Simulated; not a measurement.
Cu2O: energy along a strain

Cu2O, Pn-3m, a = 4.298 Å. The program: PBE, PAW, 420 eV, Γ-centred 8×8×8 mesh on 6 atoms, Gaussian smearing 0.05 eV; no spin polarisation. Cell vectors (Å): 4.298 0.000 0.000; 0.000 4.298 0.000; 0.000 0.000 4.298. The cell is strained by x per cent times the pattern (0 1 0 0 0 0) in the order xx yy zz yz xz xy (engineering shears), with fractional coordinates held. y is the free energy over the start, V0 = 13.235 Å³/atom.

| x (%) | y (meV/atom) |
| --- | --- |
| -4.00 | ? |
| -3.00 | 4.81 |
| -2.00 | 2.11 |
| 0.00 | 0.00 |
| 1.00 | 0.51 |
| 2.00 | 2.02 |
| 3.00 | 4.47 |
| 4.00 | 7.86 |

Q: Fit y = c2 x² + c3 x³ to the other rows, get the stiffness along the pattern, and predict the missing energy.

A: Least squares on the rows shown. y = 0.5158 x² − 0.006170 x³. The clamped-ion stiffness p·C·p = 2 × 5.158 eV × 160.2 / 13.235 Å³ = 125 GPa, which is C22 in these axes (C11 of the cubic crystal). At x = -4.00 the fit asked for gives 8.65 meV/atom. The run gave 8.63 meV/atom, so the fit is 0.02 meV/atom too high, a small miss on the scale of the series.

Cost: 8 runs of about 5.1 core-minutes in all, on Intel Xeon Processor @ 2.50GHz (Skylake/Cascade Lake) (shared hosts).